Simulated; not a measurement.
# Perturbing CaAlSiHO₅

Base: a structure deposited in the COD whose atoms were relaxed with PBE, the cell held.

```
Ca Al Si H O
1.0
     5.68300    0.00000    0.00000
     0.00000    7.05500    0.00000
     0.00000    0.00000    8.54200
Ca Al Si H O
4 4 4 4 20
Cartesian
  0.1661 2.5605 5.6781
  3.0076 0.9670 2.8639
  5.5169 6.0880 7.1349
  2.6754 4.4945 1.4071
  4.2257 1.8409 8.5024
  1.3842 1.6866 0.0396
  1.4573 5.3684 4.3106
  4.2988 5.2141 4.2314
  2.9109 4.3755 6.9231
  0.0694 6.2070 1.6189
  2.7721 0.8480 5.8899
  5.6136 2.6795 2.6521
  0.1122 3.7076 8.4846
  2.9537 6.8749 0.0574
  5.5708 0.1801 4.3284
  2.7293 3.3474 4.2136
  2.7817 3.0247 7.9395
  5.6232 0.5028 0.6025
  2.9013 6.5522 4.8735
  0.0598 4.0303 3.6685
  3.2613 5.5672 7.9727
  0.4198 5.0153 0.5693
  2.4217 2.0397 4.8403
  5.2632 1.4878 3.7017
  1.5102 4.5731 6.0746
  4.3517 6.0094 2.4674
  4.1728 1.0456 6.7384
  1.3313 2.4819 1.8036
  4.2243 4.3189 5.9220
  1.3828 6.2636 2.6200
  1.4587 0.7914 6.8910
  4.3002 2.7361 1.6510
  0.0267 2.8049 7.9862
  2.8682 0.7226 0.5558
  5.6563 6.3324 4.8268
  2.8148 4.2501 3.7152
```

Atom numbers follow the list; atoms alike are taken as one site, whose name carries the number of the first.

The numbers come from a DFT calculation (PBE, plane waves and PAW, scalar-relativistic, 420 eV cutoff, Γ-centred 4×3×3 k-points, Fermi–Dirac smearing 0.02 eV).

Question: Variant: xy engineering shear strain of +2 %, ions at fixed fractional positions. What happens to the gradients (10²¹ V/m²)?

Answer: 

```csv
site,atoms,V_zz base,η base,V_zz variant,η variant
Ca1,"1, 4",-2.69,0.14,-2.62,0.39
Ca2,"2, 3",-2.69,0.14,-2.77,0.23
Al5,"5, 8",2.46,0.93,1.98,0.92
Al6,"6, 7",2.46,0.93,2.93,0.95
Si9,"9, 12",2.07,0.91,2.16,0.90
Si10,"10, 11",2.07,0.91,1.99,0.93
H13,"13, 16",1.86,0.04,1.84,0.04
H14,"14, 15",1.86,0.04,1.89,0.05
O25,"25, 28",6.47,0.25,6.32,0.27
O26,"26, 27",6.47,0.25,6.62,0.23
O29,"29, 32",6.24,0.44,6.37,0.40
O30,"30, 31",6.24,0.44,6.13,0.47
O33,"33, 36",7.47,0.64,7.57,0.63
O34,"34, 35",7.47,0.64,7.39,0.65
```

The largest change of V_zz is on Al5, from 2.46 to 1.98. In per cent, |V_zz| changes by -3 to +3 on Ca, -19 to +19 on Al, -4 to +4 on Si, -1 to +1 on H, -2 to +2 on O (all sites that start above 0.5). Where |V_zz| stays above 0.1, η moves most on Ca1, from 0.14 to 0.39. The table leaves out 4 of the 18 sites, with |V_zz| up to 6.65; their tensors move by 0.23 at most along any direction. The statements above cover all sites. The number of symmetry-distinct sites goes from 9 to 18.

Run times: of two timed runs behind this (inputs of 36 atoms), the shorter needed 2.4 min of wall time and the longer 7.3 min, on one thread of Arm Neoverse V1. Launch command: `dft run input.yaml --threads 1 --pin off --max-ram 3072MiB --backend cpu --events-out ev --progress --plain --runs-dir out`. The hosts were shared with other jobs. The program was a development build.
